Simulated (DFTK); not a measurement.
# SnS2 (P6_3mc) in DFTK: reference runs

How does SnS2 come out in PBEsol? The cell is run as given.

Everything below comes from runs of DFTK 0.8.2. Logs are shortened: lines on timing, memory, paths and dates and some standing lists are left out, and cuts for length are marked.

**1. The structure**

Symmetry: P6_3mc, No. 186, hexagonal system. The conventional cell has a = 3.676 Å, b = 3.676 Å, c = 12.339 Å, α = 90.00°, β = 90.00°, γ = 120.00°. Sn (site symmetry 3m) has 6 S at 2.58 Å as nearest neighbours. Around S (site symmetry 3m) lie 3 Sn at 2.58 Å. S (site symmetry 3m) has 3 Sn at 2.58 Å as nearest neighbours.

Measurements of this composition are mostly on another form, of space group No. 164.

**2. Single point, PBEsol**

Input file run.jl:

```julia
using DFTK
using PseudoPotentialData
using Unitful, UnitfulAtomic
using LinearAlgebra, Printf
include("save.jl")
disable_threading()

# lattice vectors are the columns
lattice = austrip(1u"Å") * [  3.6758468805  -1.8379234402            0.0;
                      0.0   3.1833767789            0.0;
                      0.0            0.0    12.33894862]
symbols   = [:Sn, :Sn, :S, :S, :S, :S]
positions = [[0.6666666667, 0.3333333333, 0.12501007],
             [0.3333333333, 0.6666666667, 0.62501007],
             [0.0, 0.0, 0.50658781],
             [0.0, 0.0, 0.00658781],
             [0.3333333333, 0.6666666667, 0.24340412],
             [0.6666666667, 0.3333333333, 0.74340412]]
pseudopotentials = PseudoFamily("dojo.nc.sr.pbesol.v0_4_1.standard.upf")
elements = Dict(s => ElementPsp(s, pseudopotentials) for s in unique(symbols))
atoms    = [elements[s] for s in symbols]

build_model(lattice, positions; symmetries=true) =
    model_DFT(lattice, atoms, positions;
              functionals=PBEsol(),
              temperature=austrip(0.05u"eV"),
              smearing=Smearing.FermiDirac(),
              symmetries)
Ecut  = 36.0  # hartree
kgrid = [8, 8, 3]
tol   = 1e-6
to_GPa = ustrip(uconvert(u"GPa", 1u"hartree/bohr^3"))

model = build_model(lattice, positions)
basis = PlaneWaveBasis(model; Ecut, kgrid)
display(basis)
scfres = self_consistent_field(basis;
                               tol,
                               nbandsalg=AdaptiveBands(model; n_bands_converge=33))
display(scfres.energies)
@printf "Fermi level: %.6f eV\n" ustrip(auconvert(u"eV", something(scfres.εF, NaN)))
forces = compute_forces_cart(scfres)
println("Forces (eV/Å)")
for (s, f) in zip(symbols, forces)
    @printf "%-3s %12.6f %12.6f %12.6f\n" s ustrip.(auconvert.(u"eV/Å", f))...
end
stress = compute_stresses_cart(scfres)
println("Stress (GPa)")
display(round.(stress * to_GPa; digits=4))
println("Levels at the first k-point (eV): ", round.(ustrip.(auconvert.(u"eV", scfres.eigenvalues[1][1:scfres.n_bands_converge])); digits=4))
save_scf!(scfres; forces, stress)
```

Potentials or basis: dojo.nc.sr.pbesol.v0_4_1.standard.upf (PBEsol).

Launch:

```bash
julia --threads=1 run.jl  # save.jl only writes the numbers to a file and isn't shown; printed stress counts tension as positive; times include loading and compiling
```

The program printed:

```text
PlaneWaveBasis discretization:

    Ecut                 : 36.0 Ha
    fft_size             : (40, 40, 128), 204800 total points
    kgrid                : MonkhorstPack([8, 8, 3])
    num.   red. kpoints  : 192
    num. irred. kpoints  : 30

    Discretized Model(gga_x_pbe_sol+gga_c_pbe_sol, 3D):
        lattice (in Bohr)    : [6.94634   , -3.47317  , 0         ]
                               [0         , 6.01571   , 0         ]
                               [0         , 0         , 23.3172   ]
        unit cell volume     : 974.36 Bohr³

        atoms                : Sn₂S₄
        pseudopot. family    : PseudoFamily("dojo.nc.sr.pbesol.v0_4_1.standard.upf")

        num. electrons       : 52
        spin polarization    : none
        temperature          : 0.0018375 Ha
        smearing             : DFTK.Smearing.FermiDirac()

        terms                : Kinetic()
                               AtomicLocal()
                               AtomicNonlocal()
                               Ewald(nothing)
                               PspCorrection()
                               Hartree()
                               Xc(gga_x_pbe_sol, gga_c_pbe_sol)
                               Entropy()
n     Energy            log10(ΔE)   log10(Δρ)   Diag   Δtime
---   ---------------   ---------   ---------   ----   ------
  1   -201.3469353064                   -0.75    5.9    57.1s
  2   -201.4141661373       -1.17       -1.30    1.8    24.1s
  3   -201.4177922355       -2.44       -1.80    3.3    35.5s
  4   -201.4181349676       -3.47       -2.44    1.8    23.2s
  5   -201.4181622880       -4.56       -2.92    3.0    29.7s
  6   -201.4181633783       -5.96       -3.37    2.4    29.3s
  7   -201.4181636834       -6.52       -3.82    2.3    32.2s
  8   -201.4181636928       -8.03       -4.36    2.5    27.3s
  9   -201.4181636952       -8.62       -4.91    3.1    27.6s
 10   -201.4181636954       -9.72       -5.26    2.6    30.1s
 11   -201.4181636954      -10.42       -6.09    2.2    28.3s
Energy breakdown (in Ha):
    Kinetic             109.8600035
    AtomicLocal         -173.1809010
    AtomicNonlocal      -38.7556303
    Ewald               -110.3587020
    PspCorrection       5.3243048
    Hartree             61.9716077
    Xc                  -56.2788464
    Entropy             -0.0000000

    total               -201.418163695434
Fermi level: 3.590471 eV
Forces (eV/Å)
Sn     -0.000002    -0.000001     0.000842
Sn      0.000000    -0.000002     0.000842
S      -0.000000    -0.000000    -0.085074
S      -0.000000    -0.000000    -0.085074
S       0.000000    -0.000000     0.084252
S      -0.000000    -0.000000     0.084252
Stress (GPa)
3×3 StaticArraysCore.SMatrix{3, 3, Float64, 9} with indices SOneTo(3)×SOneTo(3):
 0.6332  -0.0     -0.0
 0.0      0.6332   0.0
 0.0      0.0     -0.3377
Levels at the first k-point (eV): [-17.8845, -17.8845, -17.8845, -17.8845, -17.8417, -17.8416, -17.8165, -17.8165, -17.8165, -17.8165, -10.6912, -10.5957, -8.9335, -8.7197, -2.4051, -1.6915, 1.3606, 2.2749, 2.2749, 2.3375, 2.3375, 2.6487, 2.6487, 2.7225, 2.7225, 2.8295, 4.7751, 5.7531, 6.4646, 6.545, 8.1189, 8.1189, 8.1949]
```

Run time: 11 min. Hardware: 1 thread of Intel Xeon Platinum 8259CL at 2.50GHz (Skylake/Cascade Lake), shared host; peak memory 4.1 GiB.

What came out:

* Free energy: -5480.8674 eV
* Pressure: -0.3 GPa
* Largest force: 0.085 eV/Å
* Band gap on the k mesh: 1.31 eV, indirect (least direct gap 1.54 eV)

Forces on the atoms (eV/Å):
```
Sn   0.000  0.000  0.001
Sn   0.000  0.000  0.001
S    0.000  0.000 -0.085
S    0.000  0.000 -0.085
S    0.000  0.000  0.084
S    0.000  0.000  0.084
```

Stress tensor (GPa, compression positive):
```
-0.63  0.00  0.00
 0.00 -0.63  0.00
 0.00  0.00  0.34
```

Caveat: spin-orbit coupling is left out, which moves the levels of the heavy elements; an odd mesh through Γ misses points on the zone boundary, where band edges often lie; this functional lacks dispersion, which binds the layers, so the pressure and a relaxed spacing across them are unreliable.
